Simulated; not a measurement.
Convergence of NbAs₂ with the plane-wave cutoff

Method: DFT r2SCAN, scalar-relativistic, plane waves, PAW.

```
CELL_PARAMETERS angstrom
4.62007 -1.68748 0.02230
4.63793 1.73689 0.04094
-3.74583 0.01717 6.72610
ATOMIC_POSITIONS crystal
Nb 0.82867 0.83082 0.30066
Nb 0.15412 0.11459 0.67106
As 0.07794 0.22207 0.03517
As 0.82057 0.89548 0.96386
As 0.58325 0.57091 0.36769
As 0.42535 0.38182 0.63751
```

```
Γ-centred k-mesh               : 10×10×4
occupation rule                : Gaussian smearing, 0.1 eV
spin treatment                 : unpolarised
valence charge of the PAW sets : Nb 13, As 15
```

The atoms are held and the plane-wave cutoff is swept. Energies are extrapolated to zero smearing and count from the reference run, 600 eV. The cell was strained and its atoms displaced at random, so that forces don't vanish. Pressure is positive in compression and holds a correction for the finite cutoff (Pulay stress).

Times are rough; the reference took 3.4 min on 1 thread of Intel(R) Xeon(R) Platinum 8375C CPU @ 2.90GHz (Ice Lake) (shared host), peak memory 1.6 GiB.

Task: One run gave ΔE = 631 meV/atom and P = 4.19 GPa. Which plane-wave cutoff did it use, of 200, 250, 300, 350, 500?

Result: 250 eV. All runs:

```
cutoff (eV)  ΔE (meV/atom) P (GPa) largest change of a force component (eV/Å) plane waves at Γ  wall time (s)
        200           4111     1.07                                       0.302               675             50
        250            631     4.19                                       0.079               957             62
        300           65.4     3.72                                       0.031              1247             83
        350           7.94     3.57                                       0.004              1605            110
        500           1.00     3.57                                       0.000              2719            140
        600           0.00     3.57                                       0.000              3567            200
```